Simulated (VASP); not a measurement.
The system is BPO4.

```xyz
6
Lattice="-2.1660 2.1660 3.3200 2.1660 -2.1660 3.3200 2.1660 2.1660 -3.3200" Properties=species:S:1:pos:R:3 pbc="T T T"
P     0.0000    0.0000    0.0000
O     3.2057    0.5978   -0.8698
O     1.5682    1.0397    4.1898
O    -1.0397    1.5682    2.4502
O     0.5978    1.1263    0.8698
B     0.0000    2.1660    1.6600
```

Program: VASP 6.6.1. Alike in all runs: potentials or basis VASP PAW PBE potentials, release 64 (P, O, B); no spin polarisation; cell as given; k mesh 9 × 9 × 9; cutoff (eV) 520.

Q: Order these runs on this cell by their band gap on the k mesh, lowest first.
A. level PBE; smearing gaussian 0.012 eV
B. level r2SCAN; smearing fermi-dirac 0.05 eV
C. level TPSS; smearing fermi-dirac 0.05 eV

A: A (7.48 eV), C (7.81 eV), B (8.19 eV).

Caveats: an odd mesh through Γ misses points on the zone boundary, where band edges often lie (some runs); forces of over 1 eV/Å show positions far from the minimum, so gaps and moduli don't describe the material at rest (some runs).

Wall times with 6 atoms in the input: PBE single point, 1.9 min; r2SCAN band structure, 18 min; TPSS band structure, 19 min. They ran on one MPI rank of Intel Xeon Platinum 8559C (Emerald Rapids). The times give a sense of scale, and aren't a controlled comparison. The hosts were shared, so the times are rough.
